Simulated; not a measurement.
The cell is the one relaxed in the Materials Project (mp-370), not relaxed further here; entries there can be hypothetical.

An input for CdS: DFT, r2SCAN, all-electron LAPW, scalar-relativistic.

```yaml
crystal:
  lattice:
    - [0.0, 2.753244, 2.753244]
    - [2.753244, 0.0, 2.753244]
    - [2.753244, 2.753244, 0.0]
  atoms:
    - { symbol: Cd, position: [0.0, 0.0, 0.0] }
    - { symbol: S, position: [0.5, 0.5, 0.5] }
kpoints:
  mp_grid: { grid: [9, 9, 9] }
  band_path:
    path:
      - [0.0, 0.0, 0.0]
      - [0.5, 0.0, 0.5]
      - [0.625, 0.25, 0.625]
      - [0.375, 0.375, 0.75]
      - [0.0, 0.0, 0.0]
      - [0.5, 0.5, 0.5]
      - [0.5, 0.25, 0.75]
      - [0.5, 0.0, 0.5]
    npoints: 8
scf:
  occupations: { method: fermi_dirac, width: 0.02 }
hamiltonian:
  xc: r2scan
  pseudopotentials: { kind: all_electron, lapw: { basis_error: 0.001 } }
output:
  forces: true
  stress: true
  eigenvalues: true
  fatbands: true
  populations: true
  dos: { projected: true, de: 0.2, e_range: [-14, 8] }
```

Set-up and iterations as logged by the program (the results part is left out, to be predicted):

```
Cd: projections on atomic orbitals take those of the free atom 1s2 2s2 2p6 3s2 3p6 3d10 4s2 4p6 4d10 5s2, of charge +0.00 (hamiltonian.pseudopotentials.projection_atoms)
S: projections on atomic orbitals take those of the free atom 1s2 2s2 2p6 3s2 3p4, of charge +0.00 (hamiltonian.pseudopotentials.projection_atoms)
LAPW: plane waves up to 7.327 Å⁻¹, error target 1.0e-3 eV per atom; small_component_spin mean_spin; S in spheres of 1.207 Å, 14 of its electrons in bands, Dirac shells []; Cd in spheres of 1.546 Å, 20 of its electrons in bands, Dirac shells []
Engine: dft
Pseudopotentials: kind: all_electron
Pseudopotential: Cd, LAPW, valence charge 20, Koelling and Harmon's equation, gaussian nucleus
Pseudopotential: S, LAPW, valence charge 14, Koelling and Harmon's equation, gaussian nucleus
Functional definition: r2SCAN
  parameter k0 = 0.174
  parameter k1 = 0.065
  parameter a1 = 4.9479
  exchange = r2scan_x(k0 = k0, k1 = k1, a1 = a1)
  correlation = r2scan_c
Crystal: 2 atoms, lattice volume = 41.741 Å³
Basis set: ecut = 204.5626067811274 eV, 283 PW (Γ), exchange–correlation at level 3
Bands: 21, of which v1, the nominal top of the filled ones, is band 17 counted from 1 (16 counted from 0)
Symmetry: 48 space group operations
Space group: Fm-3m (ITA 225), of the structure as read, at distance tolerance 3.5e-5 Å
k-points: 35 of 729
Non-local potential: Cd, projectors of the file, none
Non-local potential: S, projectors of the file, none
Initial density: superposition of atomic densities (chi_scale 0.1, normalization cell, long waves kept (reshape's long-wave potential 0.00 eV rms))
Initial wavefunctions: plane waves of lowest kinetic energy (no species holds an atomic orbital)
Functional: x = r2scan, c = r2scan; τ floored in thin density (d = 2e-4 eV/Å³)
iter 1 solved again at ethr=4.02e-3 eV; its pass at ethr=1.00e-1 eV (dr2=1.37e0 eV) is discarded
SCF iter   1: F=—  HF=-163125.436256 eV  |F-HF|=—  |Δ(HF+E_count)|=         —  Δρ=4.06e-2  dr2=1.37e0  dr2_τ=2.53e-1  ethr=4.02e-3  ⟨swp⟩=2.0  Hψ=4884  notcnv=0
iter 2 solved again at ethr=3.10e-5 eV; its pass at ethr=4.02e-3 eV (dr2=1.05e-2 eV) is discarded
SCF iter   2: F=—  HF=-163125.042517 eV  |F-HF|=—  |Δ(HF+E_count)|=   3.94e-1  Δρ=7.24e-3  dr2=1.06e-2  dr2_τ=2.77e-1  ethr=3.10e-5  ⟨swp⟩=2.2  Hψ=3987  notcnv=0
SCF iter   3: F=—  HF=-163125.038305 eV  |F-HF|=—  |Δ(HF+E_count)|=         —  Δρ=5.09e-3  dr2=1.43e-2  dr2_τ=5.77e-3  ethr=3.10e-5  ⟨swp⟩=3.0  Hψ=2450  notcnv=0
the basis was enlarged: its passes take 2.4 MiB over the memory plan, 1 of 1 planned eigensolver slots
SCF iter   4: F=—  HF=-163125.051361 eV  |F-HF|=—  |Δ(HF+E_count)|=   1.31e-2  Δρ=1.75e-3  dr2=1.87e-3  dr2_τ=8.54e-3  ethr=3.10e-5  ⟨swp⟩=2.0  Hψ=2275  notcnv=0
SCF iter   5: F=—  HF=-163125.052430 eV  |F-HF|=—  |Δ(HF+E_count)|=   1.07e-3  Δρ=2.58e-4  dr2=2.88e-5  dr2_τ=9.15e-5  ethr=5.51e-6  ⟨swp⟩=2.0  Hψ=2247  notcnv=0
SCF iter   6: F=—  HF=-163125.052511 eV  |F-HF|=—  |Δ(HF+E_count)|=   8.11e-5  Δρ=3.54e-5  dr2=4.00e-7  dr2_τ=4.06e-7  ethr=8.46e-8  ⟨swp⟩=3.0  Hψ=2256  notcnv=0
SCF iter   7: F=-163125.052514 eV  HF=-163125.052514 eV  |F-HF|=1.27e-8  |Δ(HF+E_count)|=   2.41e-6  Δρ=2.64e-6  dr2=2.97e-9  dr2_τ=1.84e-9  ethr=1.18e-9  ⟨swp⟩=3.0  Hψ=2385  notcnv=0
```

Q: What pressure will this run report?

A: -2.23 GPa (positive in compression).

Q: Is there a band gap?

A: 0.76 eV, indirect from L (0.5, 0.5, 0.5) to X (0.5, 0, 0.5).

Time and hardware: the run behind this (2 atoms in its input) took 16 s of wall time on one thread (processor not recorded). The program was a development build.
